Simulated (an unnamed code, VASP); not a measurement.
## HfTaNO3 in two plane-wave programs

One calculation is typed for both programs; each brings its own data sets. How far apart do they land? The cell is taken from a series of runs on this material, whose earlier steps may have relaxed, scaled, displaced or heated it; both programs get it as it stands.

Program: the unnamed code. Level of theory: plane waves, with VASP 6.6.1 beside it; PBEsol. Results are calculated unless marked as measured.

## 1. The structure

It takes space group Pmm2 (No. 25, orthorhombic). Conventional cell: a = 3.469 Å, b = 3.529 Å, c = 5.158 Å, α = 90.00°, β = 90.00°, γ = 90.00°. Ta has 2 N at 1.98 Å and 6 O at 2.00 to 2.41 Å nearest. Hf has 6 O at 2.00 to 2.45 Å and 2 N at 2.34 Å nearest. Nearest to O lie 2 Hf at 2.00 Å and 2 Ta at 2.31 Å. Nearest to O lie 2 Hf at 2.03 Å and 2 Ta at 2.41 Å. Nearest to O lie 2 Ta at 2.00 Å and 2 Hf at 2.45 Å. Nearest to N lie 2 Ta at 1.98 Å and 2 Hf at 2.34 Å. Farther neighbours and most contacts between anions are not listed.

## 2. VASP: single point, PBEsol

A single point takes one fixed geometry, so differences don't come from the geometry; what else differs is listed under the comparison.

Lines of VASP's logs that name or quote its potential files are left out.

INCAR

```
SYSTEM = HfTaNO3
PREC = Accurate
ENCUT = 520
EDIFF = 1E-06
NELM = 120
ISMEAR = 0
SIGMA = 0.01
LREAL = .FALSE.
ALGO = Normal
GGA = PS
NBANDS = 28
LASPH = .TRUE.
LORBIT = 11
LWAVE = .FALSE.
LCHARG = .FALSE.
ISIF = 2
GGA_COMPAT = .FALSE.
EFERMI = MIDGAP
KPAR = 2
```

POSCAR

```
HfTaNO3
1.0
    3.4693172920      0.0000000000      0.0000000000
    0.0000000000      3.5289775470      0.0000000000
    0.0000000000      0.0000000000      5.1580565090
Ta Hf O N
1 1 3 1
Direct
    0.5000000000      0.5000000000      0.7607828586
    1.0000000000      0.0000000000      0.2390073085
    1.0000000000      0.5000000000      0.0552720594
    0.5000000000      0.0000000000      0.4424967138
    1.0000000000      0.5000000000      0.5684773445
    0.5000000000      0.0000000000      0.9339637152
```

KPOINTS

```
Automatic mesh
0
Gamma
8 8 6
0 0 0
```

The projector-augmented-wave data sets are Ta_pv, Hf_pv, O and N (PBE family, release 64).

Run with:

```console
$ mpirun -np 2 vasp_std
```

Numbers of over 12 decimals in the logs are rounded to 6 here.

Output:

```text
[banner, memory and clock lines left out]
running    2 mpi-ranks, on    1 nodes
 distrk:  each k-point on    1 cores,    2 groups
 distr:  one band on    1 cores,    1 groups

 POSCAR found type information on POSCAR TaHfO N
 POSCAR found :  4 types and       6 ions
|                                                                             |
|               ----> ADVICE to this user running VASP <----                  |
|                                                                             |
|     You enforced a specific xc type in the INCAR file but a different       |
|     [... a line on the potential file left out ...]
|     I HOPE YOU KNOW WHAT YOU ARE DOING!                                     |
|                                                                             |

 LDA part: xc-table for (Slater+PW92), standard interpolation
 POSCAR, INCAR and KPOINTS ok, starting setup
 FFT: planning ... GRIDC
 FFT: planning ... GRID_SOFT
 FFT: planning ... GRID
 WAVECAR not read
 entering main loop
       N       E                     dE             d eps       ncg     rms          rms(c)
DAV:   1     0.325604236920E+03    0.32560E+03   -0.25352E+04  5600   0.161E+03
DAV:   2    -0.559646353255E+02   -0.38157E+03   -0.37094E+03  7056   0.425E+02
DAV:   3    -0.747856497833E+02   -0.18821E+02   -0.18739E+02  6552   0.924E+01
DAV:   4    -0.750177169540E+02   -0.23207E+00   -0.23184E+00  7404   0.109E+01
DAV:   5    -0.750195094666E+02   -0.17925E-02   -0.17923E-02  6932   0.941E-01    0.689E+01
DAV:   6    -0.635212064175E+02    0.11498E+02   -0.65593E+01  6780   0.462E+01    0.479E+01
DAV:   7    -0.633267282469E+02    0.19448E+00   -0.35396E+00  6388   0.115E+01    0.286E+01
DAV:   8    -0.632671860138E+02    0.59542E-01   -0.60782E-01  6760   0.547E+00    0.675E+00
DAV:   9    -0.632377665627E+02    0.29419E-01   -0.12452E-01  6496   0.248E+00    0.156E+00
DAV:  10    -0.632375614745E+02    0.20509E-03   -0.98297E-03  7084   0.704E-01    0.428E-01
DAV:  11    -0.632373530446E+02    0.20843E-03   -0.22883E-03  6540   0.350E-01    0.655E-02
DAV:  12    -0.632373627597E+02   -0.97151E-05   -0.18534E-04  6936   0.946E-02    0.293E-02
DAV:  13    -0.632373646232E+02   -0.18635E-05   -0.47140E-05  6568   0.445E-02    0.179E-02
DAV:  14    -0.632373649447E+02   -0.32153E-06   -0.52929E-06  6564   0.162E-02
   1 F= -.63237365E+02 E0= -.63237365E+02  d E =0.000000E+00
```

Parts of OUTCAR (step 2):

```text
ion  position               nearest neighbor table
   1  0.500  0.500  0.761-   6 1.98   6 1.98   5 2.00   5 2.00   3 2.31   3 2.31   4 2.41   4 2.41
                             2 3.49   2 3.49   2 3.49   2 3.49   2 3.66   2 3.66   2 3.66   2 3.66
   2  0.000  0.000  0.239-   3 2.00   3 2.00   4 2.03   4 2.03   6 2.34   6 2.34   5 2.45   5 2.45
                             1 3.49   1 3.49   1 3.49   1 3.49   1 3.66   1 3.66   1 3.66   1 3.66
   3  0.000  0.500  0.055-   2 2.00   2 2.00   1 2.31   1 2.31
   4  0.500  0.000  0.442-   2 2.03   2 2.03   1 2.41   1 2.41
   5  0.000  0.500  0.568-   1 2.00   1 2.00   2 2.45   2 2.45
   6  0.500  0.000  0.934-   1 1.98   1 1.98   2 2.34   2 2.34

  LATTYP: Found a simple orthorhombic cell.
 ALAT       =     3.4693172920
 B/A-ratio  =     1.0171965404
 C/A-ratio  =     1.4867641311

 Subroutine GETGRP returns: Found  4 space group operations
 (whereof  4 operations were pure point group operations)

The static configuration has the point symmetry C_2v.

 Found    100 irreducible k-points:

   k-points           NKPTS =    100   k-points in BZ     NKDIM =    100   number of bands    NBANDS=     28

   dimension x,y,z NGX =    28 NGY =   28 NGZ =   40
   dimension x,y,z NGXF=    56 NGYF=   56 NGZF=   80

   ENCUT  =  520.0 eV  38.22 Ry    6.18 a.u.   6.45  6.56  9.59*2*pi/ulx,y,z

   NELECT =      44.0000    total number of electrons

 k-points in reciprocal lattice and weights: Automatic mesh
   0.00000000  0.00000000  0.00000000       0.003
   0.12500000  0.00000000  0.00000000       0.005
   0.25000000  0.00000000  0.00000000       0.005
   0.37500000  0.00000000  0.00000000       0.005
   0.50000000  0.00000000  0.00000000       0.003
   0.00000000  0.12500000  0.00000000       0.005
   0.12500000  0.12500000  0.00000000       0.010
   0.25000000  0.12500000  0.00000000       0.010
   0.37500000  0.12500000  0.00000000       0.010
[...]
0.37500000  0.50000000  0.50000000       0.005
   0.50000000  0.50000000  0.50000000       0.003

 average (electrostatic) potential at core
       1 -37.9183       2 -36.1775       3 -69.8696       4 -69.4156       5 -70.0685
       6 -61.6326

 E-fermi :   6.1343

 k-point     1 :       0.0000    0.0000    0.0000
  band No.  band energies     occupation
    ...
     18       2.4188      2.00000
     19       3.0339      2.00000
     20       3.6205      2.00000
     21       4.2247      2.00000
     22       4.9395      2.00000
     23       7.0737      0.00000
     24       7.9249      0.00000
     25       9.5966      0.00000
     26       9.8130      0.00000
     27      10.3348      0.00000
    ...

 k-point     2 :       0.1250    0.0000    0.0000
  band No.  band energies     occupation
    ...
     18       2.5800      2.00000
     19       2.8568      2.00000
     20       3.2700      2.00000
     21       4.3349      2.00000
     22       4.6618      2.00000
     23       7.3794      0.00000
     24       8.0452      0.00000
     25       9.6650      0.00000
     26       9.7254      0.00000
     27      10.6705      0.00000
    ...

 k-point     3 :       0.2500    0.0000    0.0000
  band No.  band energies     occupation
    ...
     18       2.3337      2.00000
     19       2.6280      2.00000
     20       2.7534      2.00000
     21       4.1925      2.00000
     22       4.4794      2.00000
     23       7.9235      0.00000
     24       8.0104      0.00000
     25       9.4656      0.00000
     26       9.8530      0.00000
     27      11.1691      0.00000
    ...

  Total        2.3826378      2.3611199      1.9973759      0.0000000      0.0000000      0.0000000
  in kB       60.4490668     59.9031422     50.6747216      0.0000000      0.0000000      0.0000000
  external PRESSURE =      57.0089769 kB  Pullay stress =       0.0000000 kB

  energy-cutoff  :      520.00
  volume of cell :       63.15
      direct lattice vectors                 reciprocal lattice vectors
     3.469317292  0.000000000  0.000000000     0.288241148  0.000000000  0.000000000
     0.000000000  3.528977547  0.000000000     0.000000000  0.283368196  0.000000000
     0.000000000  0.000000000  5.158056509     0.000000000  0.000000000  0.193871470

 POSITION                                       TOTAL-FORCE (eV/Angst)
 -----------------------------------------------------------------------------------
      1.73466      1.76449      3.92416         0.000000      0.000000     -0.031208
      0.00000      0.00000      1.23281         0.000000      0.000000      0.089315
      0.00000      1.76449      0.28510         0.000000      0.000000     -0.255455
      1.73466      0.00000      2.28242         0.000000      0.000000      0.270533
      0.00000      1.76449      2.93224         0.000000      0.000000     -0.141935
      1.73466      0.00000      4.81744         0.000000      0.000000      0.068750
 -----------------------------------------------------------------------------------
    total drift:                                0.000000      0.000000     -0.000481

  FREE ENERGIE OF THE ION-ELECTRON SYSTEM (eV)
  ---------------------------------------------------
  free  energy   TOTEN  =       -63.2373649447 eV

  energy  without entropy=      -63.2373649447  energy(sigma->0) =      -63.23736494

 total charge
# of ion       s       p       d       tot
------------------------------------------
    1        0.339   6.278   2.169   8.786
    2        0.338   6.680   1.608   8.627
    3        1.566   3.563   0.000   5.129
    4        1.564   3.531   0.000   5.095
    5        1.561   3.535   0.000   5.096
    6        1.254   2.559   0.000   3.813
--------------------------------------------------
tot          6.623  26.145   3.777  36.546

[... 3 further parts left out ...]
```

Harder data sets than Hf_pv exist (the GW ones), and pressures, volumes and forces can shift noticeably with them.

## 3. The unnamed code: single point, PBEsol

The unnamed code runs on its default PAW (the set named soft_2) files.

The same cell, functional and mesh now go to the unnamed code, which takes its cutoff from its data sets.

input.yaml

```yaml
crystal:
  lattice:
    - [3.469317292, 0.0, 0.0]
    - [0.0, 3.528977547, 0.0]
    - [0.0, 0.0, 5.158056509]
  atoms:
    - { symbol: Ta, position: [0.5, 0.5, 0.7607828586] }
    - { symbol: Hf, position: [0.0, 0.0, 0.2390073085] }
    - { symbol: O, position: [0.0, 0.5, 0.0552720594] }
    - { symbol: O, position: [0.5, 0.0, 0.4424967138] }
    - { symbol: O, position: [0.0, 0.5, 0.5684773445] }
    - { symbol: "N", position: [0.5, 0.0, 0.9339637152] }
kpoints:
  mp_grid: { grid: [8, 8, 6] }
scf:
  occupations: { method: fixed }
hamiltonian:
  xc: pbesol
  pseudopotentials: { kind: paw, frozen_core: stored }
output:
  forces: false
  stress: false
  efg:
    quadrupole_moments_barn: { Ta: 3.17, Hf: 3.365, O: -0.02558, "N": 0.02044 }
```

Run with:

```console
$ dft run input.yaml --threads 4 --pin off --max-ram 8192MiB --backend cpu --events-out ev --progress --plain --runs-dir out
```

Output:

```text
Warning: <dir> the record states the generating functional pbe (its physics header spells it `PBE`), which answers neither for hamiltonian.xc's functional nor for the pbesol family's, and the run keeps its frozen core as the file was made (hamiltonian.pseudopotentials.frozen_core says where one is remade) — results may be inconsistent (PPs are generated against a specific XC)
Warning: <dir> the record states the generating functional pbe (its physics header spells it `PBE`), which answers neither for hamiltonian.xc's functional nor for the pbesol family's, and the run keeps its frozen core as the file was made (hamiltonian.pseudopotentials.frozen_core says where one is remade) — results may be inconsistent (PPs are generated against a specific XC)
Warning: <dir> the record states the generating functional pbe (its physics header spells it `PBE`), which answers neither for hamiltonian.xc's functional nor for the pbesol family's, and the run keeps its frozen core as the file was made (hamiltonian.pseudopotentials.frozen_core says where one is remade) — results may be inconsistent (PPs are generated against a specific XC)
Warning: <dir> the record states the generating functional pbe (its physics header spells it `PBE`), which answers neither for hamiltonian.xc's functional nor for the pbesol family's, and the run keeps its frozen core as the file was made (hamiltonian.pseudopotentials.frozen_core says where one is remade) — results may be inconsistent (PPs are generated against a specific XC)
Hf, Ta: output.efg is read without spin–orbit coupling, which moves field gradients at and beside such atoms by some per cent and up to a factor of two; PAW files take it under magnetization.noncollinear and magnetization.spin_orbit
Engine: dft, aarch64-unknown-linux-gnu
Pseudopotentials: kind: paw
Pseudopotential: Ta, paw, valence charge 13, recommended cutoff 420 eV (normal), Ta.paw
Pseudopotential: Hf, paw, valence charge 26, recommended cutoff 420 eV (normal), Hf.paw
Pseudopotential: O, paw, valence charge 6, recommended cutoff 420 eV (normal), O.paw
Pseudopotential: N, paw, valence charge 5, recommended cutoff 420 eV (normal), N.paw
Functional definition: PBEsol
  exchange = pbesol_x
  correlation = pbesol_c
Crystal: 6 atoms, lattice volume = 63.151 Å³
Basis set: ecut = 420 eV, 1233 PW (Γ)
Bands: 38, of which v1, the nominal top of the filled ones, is band 31 counted from 1 (30 counted from 0)
Symmetry: 4 space group operations
Space group: Pmm2 (ITA 25), of the structure as read, at distance tolerance 4.0e-5 Å
k-points: 100 of 384 (time reversal used)
Non-local potential: Ta, projectors of the file, l = 0: 3, l = 1: 2, l = 2: 2, l = 3: 1
Non-local potential: Hf, projectors of the file, l = 0: 3, l = 1: 2, l = 2: 2, l = 3: 3
Non-local potential: O, projectors of the file, l = 0: 2, l = 1: 2, l = 2: 1
Non-local potential: N, projectors of the file, l = 0: 2, l = 1: 2, l = 2: 1
PAW form: soft (Blöchl's): semilocal exchange-correlation on the pseudo side does not see the compensation charge
PAW frozen core: Ta, as the file was generated: the input asks for it (`frozen_core: stored`)
PAW frozen core: Hf, as the file was generated: the input asks for it (`frozen_core: stored`)
PAW frozen core: O, as the file was generated: the input asks for it (`frozen_core: stored`)
PAW frozen core: N, as the file was generated: the input asks for it (`frozen_core: stored`)
PAW one-centre angular grid: Ta, 590 points (default); XC on 64 Gauss nodes
PAW one-centre angular grid: Hf, 590 points (default); XC on 64 Gauss nodes
PAW one-centre angular grid: O, 110 points (default); XC on 64 Gauss nodes
PAW one-centre angular grid: N, 110 points (default); XC on 64 Gauss nodes
Initial density: superposition of atomic densities (neutral atoms: chi_scale 0, normalization atom), corrected by the library's trained network
Initial wavefunctions: pseudopotential atomic-orbital guess
Functional: x = pbesol(κ = 0.804, μ = 0.123457), c = pbesol(β = 0.046)
SCF iter   1: F=—  HF=-27473.671370 eV  |F-HF|=—  |Δ(HF+E_count)|=         —  Δρ=1.89e-2  dr2=1.83e-1  ethr=1.77e-3  ⟨swp⟩=4.9  Hψ=13953  notcnv=0  defer=443
preconditioner: auto → Resta (q_TF=auto, 2.720 Å⁻¹)  ε∞=4.9  [insulator: Δε(μ)=1.653 eV  Ē_g=17.974 eV  n_scr=20 (ndim 8)  ℏωp=35.6 eV  f_vac=0.024  ε∞_Penn≈4.9]
SCF iter   2: F=—  HF=-27473.627657 eV  |F-HF|=—  |Δ(HF+E_count)|=   4.37e-2  Δρ=4.17e-3  dr2=7.26e-3  ethr=2.95e-4  ⟨swp⟩=2.0  Hψ=6738  notcnv=0  defer=491
SCF iter   3: F=—  HF=-27473.626618 eV  |F-HF|=—  |Δ(HF+E_count)|=   1.04e-3  Δρ=2.07e-3  dr2=1.80e-3  ethr=1.17e-5  ⟨swp⟩=2.0  Hψ=5134  notcnv=0  defer=398
automatic band count: iteration 3 solves 37 bands in place of 38: the levels show a gap, and the empty bands left out lie too high to hold charge; the band table lists the bands solved (type scf.n_extra_bands for more)
SCF iter   4: F=—  HF=-27473.626503 eV  |F-HF|=—  |Δ(HF+E_count)|=   1.14e-4  Δρ=5.88e-4  dr2=1.98e-4  ethr=2.91e-6  ⟨swp⟩=2.0  Hψ=6648  notcnv=0  defer=400
SCF iter   5: F=—  HF=-27473.626435 eV  |F-HF|=—  |Δ(HF+E_count)|=   6.81e-5  Δρ=1.79e-4  dr2=2.85e-5  ethr=3.19e-7  ⟨swp⟩=2.0  Hψ=6568  notcnv=0  defer=159
SCF iter   6: F=—  HF=-27473.626431 eV  |F-HF|=—  |Δ(HF+E_count)|=   3.79e-6  Δρ=7.89e-5  dr2=4.61e-6  ethr=4.60e-8  ⟨swp⟩=2.0  Hψ=5506  notcnv=0  defer=125
SCF iter   7: F=—  HF=-27473.626431 eV  |F-HF|=—  |Δ(HF+E_count)|=   2.94e-7  Δρ=4.22e-5  dr2=1.15e-6  ethr=7.44e-9  ⟨swp⟩=2.0  Hψ=5946  notcnv=0  defer=125
SCF iter   8: F=-27473.626431 eV  HF=-27473.626431 eV  |F-HF|=1.66e-8  |Δ(HF+E_count)|=   4.81e-8  Δρ=8.91e-6  dr2=5.51e-8  ethr=1.61e-10  ⟨swp⟩=1.7  Hψ=10149  notcnv=0
SCF 1 converged in 8 iterations: F = -27473.626431 eV  dr2 = 5.51e-8
  greatest PAW one-centre occupation: 1.000 electrons in one spin orbital (limit 2), on the Ta atom at site 0 (counted from 0), in its partial waves of l = 0
SCF converged after 8 iterations
Free energy (F): -27473.626431 eV
Harris-Foulkes:  -27473.626431 eV  (|F-HF|=1.66e-8)
Internal energy: -27473.626431 eV  (E = F + TS)
E sigma→0 (E₀):  -27473.626431 eV
Fermi energy:    15.716377 eV
--- Per-component energies (eV) ---
  E_band       = -57.361902
  E_kinetic    = 1447.587682
  E_local      = -7339.346259  (includes V_loc(G=0)·N_el)
  E_nonlocal   = -1037.707458
  E_hartree    = 3262.036037
  E_xc         = -794.270130
  E_vxc        = -828.400674  (∫ρ·V_xc dr)
  E_paw        = -15660.826330  (= ΣΔE_a)
  E_vpaw       = 1176.426405  (= ΣTr[D̂ρ^β])
  E_aug_tail   = 0.007642  (compensation charges beyond the density's cutoff)
  E_ewald      = -7351.107615
  E_smearing   = -0.000000  (= −TS)
  E_closure    = 0.000000  (closes the sum)
  Σ components = -27473.626431   (vs F -27473.626431, Δ=0.00e0)
--- PAW observables at the nuclei: V_zz in 10²¹ V/m², potentials from the cell's mean, atoms counted from 1 ---
  atom   1  Ta V_zz =   +26.643792   η = 0.9404   by run symmetry: allowed   C_q = +2042.2535 MHz
            electrostatic potential = -14493.149067 V   contact ρ = none
  atom   2  Hf V_zz =   +13.280593   η = 0.9042   by run symmetry: allowed   C_q = +1080.5799 MHz
            electrostatic potential = -14181.869809 V   contact ρ = none
  atom   3  O  V_zz =    -2.001716   η = 0.9235   by run symmetry: allowed   C_q = +1.2381 MHz
            electrostatic potential = -631.618752 V   contact ρ = none
  atom   4  O  V_zz =    +2.723991   η = 0.5970   by run symmetry: allowed   C_q = -1.6848 MHz
            electrostatic potential = -631.963084 V   contact ρ = none
  atom   5  O  V_zz =    +1.966465   η = 0.9435   by run symmetry: allowed   C_q = -1.2163 MHz
            electrostatic potential = -631.299691 V   contact ρ = none
  atom   6  N  V_zz =    +1.355648   η = 0.3774   by run symmetry: allowed   C_q = +0.6700 MHz
            electrostatic potential = -524.855480 V   contact ρ = none
```

Wall time 8.8 s (4 threads of Arm Neoverse N1, shared host); peak memory 0.46 GiB.

The column dr2 measures how far the density is from self-consistency, as an energy; F and HF (Harris–Foulkes) agree once it is small.

## 4. Comparison

Known differences besides the potentials themselves: fixed occupations in the unnamed code, narrow Gaussian smearing in VASP; the data sets hold 62 valence electrons in the unnamed code (on its default PAW (the set named soft_2) files) and 44 in VASP; the cutoff is 420 eV in the unnamed code and 520 eV in VASP. Total energies have different zeros and are not compared.

The two programs side by side:

```tsv
quantity	unnamed code	VASP	difference
gap on the k mesh (eV)	1.885	1.879	+0.006
```

A gap on the mesh is an upper bound, since the band edges may lie between its points; neither run holds spin-orbit coupling, which can move the band edges of a compound of Ta.

## 5. Summary of results

| Property | Result |
| --- | --- |
| difference in gap on the k mesh (single point, PBEsol) | 0.0064 eV |

What this shows: The difference in gap on the k mesh is 0.0064 eV (single point, PBEsol), within the 0.08 eV picked in this series as the mark of a large difference. The data sets hold unlike numbers of valence electrons (62 in the unnamed code and 44 in VASP), so part of the differences may come from the potentials. How closely two codes agree says nothing of how well the functional describes the real material.

[Lines on the potential files, build, host, timing and source positions are cut from VASP's logs without a mark.]

[Logs are printed without paths, hosts, clocks, repeated set-up lines and the standing remarks that a program may print on its own settings, such as how far it seeks lower states.]

[Hosts, paths, dates, database ids (printed as entryN), source tags and the programs' standing remarks are cut or masked in the printed files.]

[VASP runs that did not converge can be left out without a line of their own.]
